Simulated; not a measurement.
A relaxation computed with an electronic-structure code, from input to last step.

```yaml
crystal:
  lattice:
    - [5.1502333095, 0.0, 0.0]
    - [0.0, 5.1502333095, 0.0]
    - [0.0, 0.0, 2.978594039]
  atoms:
    - { symbol: Ta, position: [0.0, 0.0, 0.5] }
    - { symbol: Ta, position: [0.5, 0.5, 0.0] }
    - { symbol: O, position: [0.7117677586, 0.2882322414, 0.5] }
    - { symbol: O, position: [0.2882322414, 0.7117677586, 0.5] }
    - { symbol: O, position: [0.2117677586, 0.2117677586, 0.0] }
    - { symbol: O, position: [0.7882322414, 0.7882322414, 0.0] }
basis:
  ecutwfc: 420
kpoints:
  mp_grid: { grid: [8, 8, 12] }
hamiltonian:
  xc: pbe
scf:
  occupations: { method: gaussian, width: 0.1 }
output:
  forces: true
  stress: true
  eigenvalues: true
relax:
  adjacent_minimum: "off"
  f_tol: 0.01
  max_steps: 30
  cell: { stress_tol: 0.1, fix: [volume] }
```

```bash
dft run input.yaml --threads 1 --pin off --max-ram 2560MiB --backend cpu --events-out ev --progress --plain --runs-dir out
```

All numbers below come from DFT PBE, scalar-relativistic, plane waves, PAW.

The volume is held at 1.1 times that of the relaxed cell.

Of 5 frames 4 are shown, positions in Å and forces in eV/Å; the SCF threshold varies from step to step. Steps run on the plane waves of an earlier cell, with a Pulay correction in the pressure. The basis is chosen afresh for the last frame, the zero of the energies, and at times for earlier ones too; energy and pressure step there, also at an unchanged geometry.

```xyz
6
Lattice="5.1502 0.0000 0.0000 0.0000 5.1502 0.0000 0.0000 0.0000 2.9786" Properties=species:S:1:pos:R:3:forces:R:3 pbc="T T T" step=1 free_energy_over_end_meV_per_atom=0.50 pressure_GPa=-19.60
Ta    0.0000    0.0000    1.4893    0.0000    0.0000    0.0000
Ta    2.5751    2.5751    0.0000    0.0000    0.0000    0.0000
O     3.6658    1.4845    1.4893   -0.0730    0.0730    0.0000
O     1.4845    3.6658    1.4893    0.0730   -0.0730    0.0000
O     1.0907    1.0907    0.0000   -0.0730   -0.0730    0.0000
O     4.0596    4.0596    0.0000    0.0730    0.0730    0.0000
6
Lattice="5.1457 0.0000 0.0000 0.0000 5.1457 0.0000 0.0000 0.0000 2.9839" Properties=species:S:1:pos:R:3:forces:R:3 pbc="T T T" step=2 free_energy_over_end_meV_per_atom=0.26 pressure_GPa=-19.50
Ta    0.0000    0.0000    1.4919    0.0000    0.0000    0.0000
Ta    2.5728    2.5728    0.0000    0.0000    0.0000    0.0000
O     3.6589    1.4868    1.4919   -0.0538    0.0538    0.0000
O     1.4868    3.6589    1.4919    0.0538   -0.0538    0.0000
O     1.0860    1.0860    0.0000   -0.0538   -0.0538    0.0000
O     4.0596    4.0596    0.0000    0.0538    0.0538    0.0000
6
Lattice="5.1528 0.0000 0.0000 0.0000 5.1528 0.0000 0.0000 0.0000 2.9756" Properties=species:S:1:pos:R:3:forces:R:3 pbc="T T T" step=3 free_energy_over_end_meV_per_atom=0.16 pressure_GPa=-19.08
Ta    0.0000    0.0000    1.4878    0.0000    0.0000    0.0000
Ta    2.5764    2.5764    0.0000    0.0000    0.0000    0.0000
O     3.6544    1.4984    1.4878    0.0355   -0.0355    0.0000
O     1.4984    3.6544    1.4878   -0.0355    0.0355    0.0000
O     1.0780    1.0780    0.0000    0.0355    0.0355    0.0000
O     4.0748    4.0748    0.0000   -0.0355   -0.0355    0.0000
6
Lattice="5.1472 0.0000 0.0000 0.0000 5.1472 0.0000 0.0000 0.0000 2.9821" Properties=species:S:1:pos:R:3:forces:R:3 pbc="T T T" step=5 free_energy_over_end_meV_per_atom=0.00 pressure_GPa=-19.25
Ta    0.0000    0.0000    1.4911    0.0000    0.0000    0.0000
Ta    2.5736    2.5736    0.0000    0.0000    0.0000    0.0000
O     3.6536    1.4936    1.4911   -0.0004    0.0004    0.0000
O     1.4936    3.6536    1.4911    0.0004   -0.0004    0.0000
O     1.0800    1.0800    0.0000   -0.0004   -0.0004    0.0000
O     4.0672    4.0672    0.0000    0.0004    0.0004    0.0000
```

Time: 66 s on 1 thread of Arm Neoverse V1, with other jobs on the host, peak memory 0.47 GiB.

Spin–orbit coupling is left out, which can shift energies with elements as heavy as these.